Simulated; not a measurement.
What does the program print for the nuclei with this input?

The cell is a Materials Project structure (computed, not necessarily an observed phase), atoms as given.

```yaml
crystal:
  lattice:
    - [4.3776053025, 2.5274115998, 7.5168565192]
    - [-4.3776053025, 2.5274115998, 7.5168565192]
    - [0.0, -5.0548231996, 7.5168565192]
  atoms:
    - { symbol: Na, position: [0.5, 0.5, 0.5] }
    - { symbol: Na, position: [0.0, 0.0, 0.0] }
    - { symbol: Sn, position: [0.1458, 0.1458, 0.1458] }
    - { symbol: Sn, position: [0.3542, 0.3542, 0.3542] }
    - { symbol: Sn, position: [0.6458, 0.6458, 0.6458] }
    - { symbol: Sn, position: [0.8542, 0.8542, 0.8542] }
    - { symbol: P, position: [0.457177, 0.75, 0.042823] }
    - { symbol: P, position: [0.75, 0.042823, 0.457177] }
    - { symbol: P, position: [0.542823, 0.25, 0.957177] }
    - { symbol: P, position: [0.25, 0.957177, 0.542823] }
    - { symbol: P, position: [0.042823, 0.457177, 0.75] }
    - { symbol: P, position: [0.957177, 0.542823, 0.25] }
    - { symbol: O, position: [0.936185, 0.725981, 0.080997] }
    - { symbol: O, position: [0.725981, 0.080997, 0.936185] }
    - { symbol: O, position: [0.080997, 0.936185, 0.725981] }
    - { symbol: O, position: [0.774019, 0.563815, 0.419003] }
    - { symbol: O, position: [0.563815, 0.419003, 0.774019] }
    - { symbol: O, position: [0.419003, 0.774019, 0.563815] }
    - { symbol: O, position: [0.063815, 0.274019, 0.919003] }
    - { symbol: O, position: [0.274019, 0.919003, 0.063815] }
    - { symbol: O, position: [0.919003, 0.063815, 0.274019] }
    - { symbol: O, position: [0.225981, 0.436185, 0.580997] }
    - { symbol: O, position: [0.436185, 0.580997, 0.225981] }
    - { symbol: O, position: [0.580997, 0.225981, 0.436185] }
    - { symbol: O, position: [0.28731, 0.119299, 0.514011] }
    - { symbol: O, position: [0.514011, 0.28731, 0.119299] }
    - { symbol: O, position: [0.119299, 0.514011, 0.28731] }
    - { symbol: O, position: [0.21269, 0.985989, 0.380701] }
    - { symbol: O, position: [0.380701, 0.21269, 0.985989] }
    - { symbol: O, position: [0.985989, 0.380701, 0.21269] }
    - { symbol: O, position: [0.71269, 0.880701, 0.485989] }
    - { symbol: O, position: [0.485989, 0.71269, 0.880701] }
    - { symbol: O, position: [0.880701, 0.485989, 0.71269] }
    - { symbol: O, position: [0.78731, 0.014011, 0.619299] }
    - { symbol: O, position: [0.619299, 0.78731, 0.014011] }
    - { symbol: O, position: [0.014011, 0.619299, 0.78731] }
kpoints:
  mp_grid: { grid: [3, 3, 3] }
scf:
  occupations: { method: fermi_dirac, width: 0.02 }
hamiltonian:
  xc: r2scan
  pseudopotentials: { kind: paw }
output:
  forces: true
  stress: true
  populations: true
  efg:
    quadrupole_moments_barn: { Na: 0.104, Sn: -0.132, O: -0.02558 }
    contact_densities: true
```

The quadrupole moment typed for Sn is that of the 23.9 keV Mössbauer state of ¹¹⁹Sn; the ground state has I = 1/2 and no quadrupole moment.

```sh
dft run input.yaml --threads 1 --pin off --max-ram 2560MiB --backend cpu --events-out ev --progress --plain --runs-dir out
```

Of the output, the block on the nuclei alone is shown; the set-up, the SCF iterations, energies, forces and stress are cut. One atom of each set with nearly equal values is shown.

```
--- PAW observables at the nuclei: V_zz in 10²¹ V/m², potentials from the cell's mean, atoms counted from 1 ---
  atom   1  Na V_zz =    -0.901020   η = 0.0000   by run symmetry: allowed   C_q = -2.2658 MHz
            electrostatic potential = -979.274889 V   contact ρ = 5892.126462 e/Å³
  atom   3  Sn V_zz =    -0.347462   η = 0.0000   by run symmetry: allowed   C_q = +1.1090 MHz
            electrostatic potential = -8166.989416 V   contact ρ = 1235411.417504 e/Å³
  atom   7  P  V_zz =    +0.721337   η = 0.1395   by run symmetry: allowed
            electrostatic potential = -1487.521138 V   contact ρ = 15981.269035 e/Å³
  atom  13  O  V_zz =   +11.782841   η = 0.4556   by run symmetry: allowed   C_q = -7.2879 MHz
            electrostatic potential = -620.183276 V   contact ρ = 2150.370060 e/Å³
  atom  25  O  V_zz =   +12.820929   η = 0.2086   by run symmetry: allowed   C_q = -7.9300 MHz
            electrostatic potential = -620.074677 V   contact ρ = 2150.011036 e/Å³
```

The run took 57 s of wall time (57 s of CPU time) and 2.5 GiB at its peak, on 1 thread of Intel Xeon 6975P-C (Granite Rapids) (x86_64; 32 cores open to the job, memory cap 2.5 GiB, no GPU), a shared host with a load of 0.3 a core.

At this cell the r2SCAN pressure is -5 GPa, so with r2SCAN the cell would shrink if it were relaxed. The entry's cell may itself be off. The largest force is 0.4 eV/Å, so the atoms aren't at the calculated equilibrium and relaxing them would move these values. Without spin–orbit coupling (the program notes it for Sn) the gradients can shift by some per cent, and by up to a factor of two, as the program warns. With these PAW files V_zz is typically within 2 to 3 % of all-electron values, but misses above 10 % occur on Sn.
